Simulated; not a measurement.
## How much do the gradients of Li3PO4 depend on the method?

Cell: a computed structure from the Materials Project (it need not be an observed phase).

```cif
data_Li3PO4
_symmetry_space_group_name_H-M 'Pmn2_1'
_symmetry_Int_Tables_number 31
_cell_length_a 6.0575
_cell_length_b 5.2020
_cell_length_c 4.8134
_cell_angle_alpha 90.000
_cell_angle_beta 90.000
_cell_angle_gamma 90.000
loop_
_atom_site_label
_atom_site_type_symbol
_atom_site_symmetry_multiplicity
_atom_site_Wyckoff_symbol
_atom_site_fract_x
_atom_site_fract_y
_atom_site_fract_z
Li1 Li 2 a 0.0000 0.8421 0.5097
Li3 Li 4 b 0.2515 0.3277 0.5091
P P 2 a 0.5000 0.8254 0.5010
O9 O 4 b 0.7913 0.3132 0.1079
O10 O 2 a 0.5000 0.1065 0.6031
O11 O 2 a 0.5000 0.8198 0.1811
```

One atom of each set is listed.

First run. The numbers come from a DFT calculation (PBE, plane waves and PAW, scalar-relativistic, 420 eV cutoff, Γ-centred 4×4×4 k-points, Fermi–Dirac smearing 0.02 eV).

```
site  V_zz (10²¹ V/m²)     η
 Li1             0.091  0.73
 Li3            -0.051  0.39
   P              0.11  0.77
  O9              8.36  0.02
 O10              8.45  0.12
 O11              8.37  0.10
```

Second run. The same atoms and settings, except that the functional is r2SCAN and the cutoff is 500 eV.

(1) Given the first result, estimate the second.

Answers

(1) 

```
site    V_zz     η  change of V_zz
 Li1   0.087  0.74            0.00
 Li3  -0.050  0.43            0.00
   P    0.11  0.70            0.00
  O9    8.55  0.02           +0.19
 O10    8.63  0.13           +0.18
 O11    8.56  0.11           +0.19
```

The largest change of V_zz is on O9, from 8.36 to 8.55. In per cent, |V_zz| changes by +2 on O (all sites that start above 0.5).

With these PAW files V_zz is typically within 2 to 3 % of all-electron values, but misses above 10 % occur on Li.
For the first run: At this cell the PBE pressure is 6 GPa, so with PBE the cell would grow if it were relaxed. The entry's cell may itself be off. The largest force is 0.7 eV/Å, so the atoms aren't at the calculated equilibrium and relaxing them would move these values.

Timing: of two timed runs behind this (inputs of 16 atoms), the shorter needed 33 s of wall time and the longer 78 s, on one thread of Arm Neoverse V1. Launch command: `dft run input.yaml --threads 1 --pin off --max-ram 2560MiB --backend cpu --events-out ev --progress --plain --runs-dir out`. The hosts were shared with other jobs. The program was a development build.
